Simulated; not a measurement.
Wanted: the native input for a run.

```yaml
Task: elastic constants
Functional: PBEsol
Potentials_or_basis: all-electron LAPW, scalar-relativistic
Cutoff: 216 eV (chosen from the basis error)
Basis_error_allowed: 0.001 eV/atom
k_mesh: 6 × 6 × 6
Occupations: fermi-dirac, width 0.05 eV
Spin: no spin polarisation
```

The system is HgS.

```
CELL_PARAMETERS angstrom
0.00000 2.79076 2.79076
2.79076 0.00000 2.79076
2.79076 2.79076 0.00000
ATOMIC_POSITIONS crystal
Hg 0.00000 0.00000 0.00000
S 0.50000 0.50000 0.50000
```

Measurements of this composition are mostly on another form, of space group No. 152.

These files were run (other wordings do the same):

input.yaml

```yaml
crystal:
  lattice:
    - [0.0, 2.790765, 2.790765]
    - [2.790765, 0.0, 2.790765]
    - [2.790765, 2.790765, 0.0]
  atoms:
    - { symbol: Hg, position: [0.0, 0.0, 0.0] }
    - { symbol: S, position: [0.5, 0.5, 0.5] }
kpoints:
  mp_grid: { grid: [6, 6, 6] }
scf:
  occupations: { method: fermi_dirac, width: 0.05 }
hamiltonian:
  xc: pbesol
  pseudopotentials: { kind: all_electron, lapw: { basis_error: 0.001 } }
output:
  forces: true
  stress: true
elastic:
  mode: relaxed_ion
  stencil: two_point
```

Potentials or basis: all-electron LAPW, scalar-relativistic.

Run with:

```sh
$ dft run input.yaml --threads 1 --pin off --max-ram 3072MiB --backend cpu --events-out ev --progress --plain --runs-dir out
```

It gave:

- Pressure: -4.6 GPa
- Band gap on the k mesh: none (metal or under the smearing width)
- Elastic constants C11, C12, C44: 26, 71, 22 GPa
- Voigt bulk modulus: 56 GPa

Caveat: the k mesh is thin for a metal, which can move the energy by tens of meV per atom; a metal's response needs a denser mesh; the cell is more than 3 GPa from zero pressure, which shifts response properties; the elastic tensor has a negative eigenvalue, so either the cell is unstable as it stands or the mesh is too thin.

Wall time 35 s on 1 thread of Arm Neoverse V2, on a shared host, peak memory 0.34 GiB.
